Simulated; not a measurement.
# PbS with an S vacancy: Gradients around a point defect

Defect: an S vacancy, cell charge +2, 53 atoms; a supercell of PbS (rock salt type, Fm-3m) built from a structure deposited in the COD, with the ions relaxed around the defect (PBE).

Space group Fm-3m (No. 225); a = 17.7945 Å.

```csv
site,Wyckoff,site symmetry,x,y,z
Pb1,32f,.3m,0.3325,0.8325,0.8325
Pb2,24e,4m.m,0.5000,0.0000,0.8247
Pb6,48h,m.m2,0.8310,0.1690,0.0000
Pb27,4a,m-3m,0.0000,0.5000,0.5000
S28,48i,m.m2,0.6660,0.1660,0.0000
S31,32f,.3m,0.8338,0.1662,0.1662
S41,24e,4m.m,0.0000,0.5000,0.3314
```

One atom of each set is listed; the run and its k-mesh use a cell of 53 atoms with edges of 12.58, 12.58, 12.58 Å.

The vacancy sits at fractional position (0.5000, 0.0000, 0.0000).

All values are calculated (DFT, PBE, plane waves and PAW, scalar-relativistic, 420 eV cutoff, Γ-centred 2×2×2 k-points, Fermi–Dirac smearing 0.01 eV, cell charge +2), not measured.

C_Q = eQV_zz/h, which is 24.18 MHz for Q = 1 b and V_zz = 10²¹ V/m²; η = (V_xx − V_yy)/V_zz.

Moments used: Q(33S) = -69.40 mb. A dash for C_Q marks nuclei without such a moment.

Task: List the sites by distance from the defect with their parameters.

Result: The run is not spin-polarised.

| site | atoms alike | distance (Å) | V_zz (10²¹ V/m²) | η | C_Q (MHz) |
| --- | --- | --- | --- | --- | --- |
| Pb2 | 6 | 3.12 | 0.80 | 0.00 | – |
| S28 | 12 | 4.18 | 1.07 | 0.74 | -1.79 |
| Pb1 | 8 | 5.16 | 0.13 | 0.00 | – |
| S41 | 6 | 5.90 | 4.69 | 0.00 | -7.88 |
| Pb6 | 12 | 6.61 | -2.48 | 0.24 | – |
| S31 | 8 | 7.26 | -0.20 | 0.00 | 0.329 |
| Pb27 | 1 | 8.90 | 0.00 | – | – |

In the pure host every site is cubic and has no gradient, so all of these come from the defect and its images.

The defect repeats with the cell of 53 atoms, so it feels its images. Pb6, S31 and Pb27 lie about as near to a second image as to the first, so V_zz and η there (zeros too) aren't those beside a lone defect. The gap on the mesh is only 0.17 eV, so the electronic state itself may be unsound. A uniform background compensates the cell's charge. Spin–orbit coupling is left out, which by the program's warning shifts gradients at and beside heavy atoms such as Pb by some per cent, and by up to a factor of two. With a gap of 0.2 eV on this mesh, small gradients can still move by 0.1 × 10²¹ V/m² or more as the k-mesh gets denser.

The run behind this (53 atoms in its input) took 5.5 min on 4 threads of Arm Neoverse V1, with a peak memory of 6.6 GiB. The command was `dft run input.yaml --threads 4 --pin off --max-ram 8192MiB --backend cpu --events-out ev --progress --plain --runs-dir out`. The machine was shared with other jobs. The program was a development build.
